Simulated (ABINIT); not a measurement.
TlBr:

```
Tl Br
1.0
     3.98000    0.00000    0.00000
     0.00000    3.98000    0.00000
     0.00000    0.00000    3.98000
Tl Br
1 1
Direct
  0.00000 0.00000 0.00000
  0.50000 0.50000 0.50000
```

Base run:

```yaml
Program: ABINIT 10.8.3 (patched build)
Functional: SCAN
Potentials_or_basis: JTH PAW PBE v2.0
Cutoff: 707 eV
k_mesh: 7 × 7 × 7
Occupations: fermi-dirac, width 0.05 eV
Spin: no spin polarisation
```

Its results: pressure -0.5 GPa.

Q: The run is repeated on the same cell with these changes: functional from SCAN to r2SCAN. What comes out?

A: Pressure 0.1 GPa.

Caveats: the PAW data sets were made with another functional, which shifts forces and pressure a little.

Of two timed runs behind this (inputs of 2 atoms), the shorter needed 3.2 min of wall time and the longer 3.4 min, on one thread of Arm Neoverse V2. The hosts were shared with other jobs, which can slow a run.
